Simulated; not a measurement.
## MnAu2 under changes of volume

One of the cells (16.196 Å³/atom); the others are scaled copies at fixed shape and fractional positions:

```
Au Mn
1.0
    -1.68150    1.68150    4.29600
     1.68150   -1.68150    4.29600
     1.68150    1.68150   -4.29600
Au Mn
2 1
Direct
  0.65000 0.65000 0.00000
  0.35000 0.35000 0.00000
  0.00000 0.00000 0.00000
```

```yaml
Program: an electronic-structure code
Functional: LDA
Potentials_or_basis: all-electron LAPW, scalar-relativistic
Cutoff: 299 eV (chosen from the basis error)
Basis_error_allowed: 0.002 eV/atom
k_mesh: 11 × 11 × 11
Occupations: fermi-dirac, width 0.05 eV
Spin: collinear spin, ferromagnetic start
Starting_moments: "[0.0, 0.0, 4.0] μB"
```

```tsv
volume (Å³/atom)	energy over the lowest point (meV/atom)	pressure (GPa)	moment (μB per cell)	largest force (eV/Å)
15.224	9.73	6.3	3.84	2.481
15.548	1.10	2.4	3.87	2.252
15.872	0.00	-1.1	3.91	2.039
16.196	5.48	-4.2	3.95	1.843
16.520	16.71	-6.8	3.98	1.662
16.843	32.91	-9.1	4.02	1.495
17.167	?	?	?	?
```

Problem. What does the run at 17.167 Å³/atom give?

Solution. Energy over the lowest point 53.40 meV/atom; pressure -11.1 GPa; moment 4.06 μB per cell; largest force 1.340 eV/Å.

Worked out: A Birch-Murnaghan fit of order 3 (a polynomial in V^(-2/3)) to the other rows has its minimum at 15.76 Å³/atom with B0 = V·E''(V) = 166 GPa and B' = 5.5 at fixed shape and positions, which overstates the stiffness. It gives 53.53 meV/atom at 17.167 Å³/atom, against the run's 53.40, and -dE/dV = -11.2 GPa, against -11.1. A straight line through the other rows of the moment, of slope 0.112 μB per Å³/atom, extrapolates to 4.06 μB, against the run's 4.06.

Energies are extrapolated to zero smearing.

Caveats: forces of over 1 eV/Å show positions far from the minimum, so gaps and moduli don't describe the material at rest.

Time and hardware: 7 timed runs behind this (LDA single point; inputs of 3 atoms) took 60 to 66 s of wall time each (median 62 s), on 4 threads of Arm Neoverse V2. Launch command: `dft run input.yaml --threads 4 --pin off --max-ram 12288MiB --backend cpu --events-out ev --progress --plain --runs-dir out`. The hosts were shared with other jobs. The program was a development build.
